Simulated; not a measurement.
MoS2:

```
CELL_PARAMETERS angstrom
3.22746 0.00000 0.00000
-1.61373 2.79507 0.00000
0.00000 0.00000 6.31247
ATOMIC_POSITIONS crystal
Mo 0.00000 0.00000 0.50000
S 0.66667 0.33333 0.74468
S 0.33333 0.66667 0.25532
```

Measurements of this composition are mostly on another form, of space group No. 194.

- Program: an electronic-structure code
- Task: relaxation of cell and atoms
- Functional: PBEsol
- Dispersion: D3(BJ)
- Potentials or basis: built-in PAW
- Cutoff: 420 eV (not typed: the program's choice for these potentials)
- k mesh: 9 × 9 × 4
- Occupations: fermi-dirac, width 0.05 eV
- Spin: no spin polarisation

At the start: volume 18.98 Å³/atom.

**Question.** Where does the relaxation end?

**Answer.** It ends after 7 steps and the volume is 15.79 Å³/atom (-16.8 %); space group P-3m1 (No. 164, to 0.05 Å).

The path:
```csv
step,energy change (eV),largest force (eV/Å),volume (Å³)
1,0.0000,0.0365,56.94
2,-0.1757,0.0146,49.70
3,-0.2091,0.1011,48.00
4,-0.2154,0.3969,47.28
5,-0.2243,0.0547,47.23
6,-0.2259,0.0059,47.36
7,-0.2252,0.0056,47.36
```

Final structure:
```xyz
3
Lattice="3.1365 0.0000 0.0000 -1.5683 2.7163 0.0000 0.0000 0.0000 5.5589" Properties=species:S:1:pos:R:3 pbc="T T T"
Mo    0.0000    0.0000    2.7795
S     1.5683    0.9054    4.3488
S     0.0000    1.8109    1.2101
```

Caveat: the volume moved by over 15 %; the plane-wave basis is chosen anew once the cell has moved, so the energies of steps on either side of that aren't comparable; the PAW data sets come from PBE, with cores solved anew for the run's functional, which leaves a small shift of forces and pressure.

Cost: the PBEsol+D3(BJ) cell relaxation behind this (3 atoms in its input) took 18 s of wall time on 2 threads of Intel Xeon at 2.5 GHz (Skylake/Cascade Lake), with a peak memory of 0.4 GiB. Command: `dft run input.yaml --threads 2 --pin off --max-ram 5632MiB --backend cpu --events-out ev --progress --plain --runs-dir out`. The host was shared, so the time is rough. The program was a development build.
